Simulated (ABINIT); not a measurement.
Crystal: ScS.

```
Sc S
1.0
     0.00000    2.58300    2.58300
     2.58300    0.00000    2.58300
     2.58300    2.58300    0.00000
Sc S
1 1
Direct
  0.50000 0.50000 0.50000
  0.00000 0.00000 0.00000
```

Base run:

```yaml
Program: ABINIT 10.8.3 (patched build)
Functional: SOGGA
Potentials_or_basis: JTH PAW PBE v2.0
Cutoff: 544 eV
k_mesh: 9 × 9 × 9
Occupations: fermi-dirac, width 0.05 eV
Spin: no spin polarisation
```

Its results: band gap on the k mesh none (metal or under the smearing width); pressure -2.3 GPa.

Question: After a change of settings the same cell gave: band gap on the k mesh none (metal or under the smearing width); pressure 2.6 GPa. Which change was it?
A. functional from SOGGA to revPBE
B. functional from SOGGA to PBEsol; k mesh from 9 × 9 × 9 to 12 × 12 × 12
C. functional from SOGGA to SCAN; cutoff from 544 eV to 653 eV; fine-grid cutoff from 1088.46 eV to 1251.72 eV

Answer: C.

Caveats: the PAW data sets were made with another functional, which shifts forces and pressure a little.

Runs at the PBE level aren't shown here.

Wall-clock times with 2 atoms in the input: PBEsol single point, 52 s; revPBE band structure, 67 s; SOGGA band structure, 92 s; SCAN band structure, 5.3 min. They ran on one thread of Arm Neoverse V1. Launch command: `abinit run.abi > log 2>&1`. The times give a sense of scale, and aren't a controlled comparison. The hosts were shared with other jobs.
